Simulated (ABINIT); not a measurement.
CrB2:

```xyz
3
Lattice="2.9700 0.0000 0.0000 -1.4850 2.5721 0.0000 0.0000 0.0000 3.0700" Properties=species:S:1:pos:R:3 pbc="T T T"
Cr    0.0000    0.0000    0.0000
B     1.4850    0.8574    1.5350
B     0.0000    1.7147    1.5350
```

Base run:

- Program: ABINIT 10.8.3 (patched build)
- Functional: PBE
- Potentials or basis: JTH PAW PBE v2.0
- Cutoff: 626 eV
- k mesh: 8 × 8 × 7
- Occupations: fermi-dirac, width 0.05 eV
- Spin: no spin polarisation

Its results: band gap on the k mesh none (metal or under the smearing width); pressure -8.7 GPa.

Task: The run is repeated on the same cell with these changes: spin from no spin polarisation to collinear spin, random start. What comes out?

Result: Band gap on the k mesh none (metal or under the smearing width); pressure -4.7 GPa; net moment -1.19 μB per cell; site moments Cr -1.16; B +0.01 μB.

Caveats: the atomic spheres overlap; small starting moments can end in a higher magnetic state in this program (some runs); a cell with one magnetic atom can't hold antiferromagnetic order, which such compounds often take (some runs).

Time and hardware: of two timed runs behind this (PBE single point; inputs of 3 atoms), the shorter took 27 s of wall time and the longer 54 s, on one thread of Intel Xeon Platinum 8488C (Sapphire Rapids). Launch command: `abinit run.abi > log 2>&1`. The hosts were shared with other jobs, which can slow a run.
